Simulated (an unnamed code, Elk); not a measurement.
**Core levels of NiO2**

```
CELL_PARAMETERS angstrom
2.79878 0.00000 0.00000
-1.39939 2.42382 0.00000
0.00000 0.00000 4.61827
ATOMIC_POSITIONS crystal
Ni 0.00000 0.00000 0.50000
O 0.66667 0.33333 0.70604
O 0.33333 0.66667 0.29396
```

Atom numbers follow the list: Ni1, O2, O3.

The conventional cell has a = 2.799 Å, b = 2.799 Å, c = 4.618 Å, α = 90.00°, β = 90.00°, γ = 120.00°. Around Ni (atom 1) lie 6 O at 1.88 Å. O (atom 2) has 3 Ni at 1.88 Å as nearest neighbours.

The cell is the one relaxed in the Materials Project (mp-510753), not relaxed further here; entries there can be hypothetical.

Level of theory: DFT, PBE, all-electron APW+lo, Dirac cores, scalar-relativistic bands in Elk 11.2.3 with local patches.

Sampling and basis: a Γ-centred 10×10×5 k mesh, Fermi–Dirac smearing of 0.0136 eV, R·Kmax = 8 on the mean sphere radius, lmax = 10, no spin polarisation; the unnamed code's LAPW agrees with Elk's plain run of this crystal within 0.15 eV in the gap (where the two part, Elk's levels and gaps are left out).

Levels are Kohn–Sham eigenvalues in eV below the valence-band top. Cores are solved by the Dirac equation on point nuclei, without Breit or QED terms; the bands are scalar-relativistic. These are initial-state values: measured binding energies are usually larger (except deep s levels of the heaviest atoms), while splittings and shifts carry over better.

Ni1 (sphere radius 1.85 bohr, 25.88 e inside): 1s 8203.5, 2s 974.84, 2p1/2 849.43, 2p3/2 831.94, 3s 104.20
O2 (sphere radius 1.38 bohr, 6.36 e inside): 1s 505.79

Question: What are the spin–orbit splittings of the core shells of Ni1?

Answer: 2p 17.5 eV.

Wall time with 3 atoms in the input: unnamed code, 49 s, on one thread (processor not recorded). Time covers all that its run computed. The unnamed code was a development build.
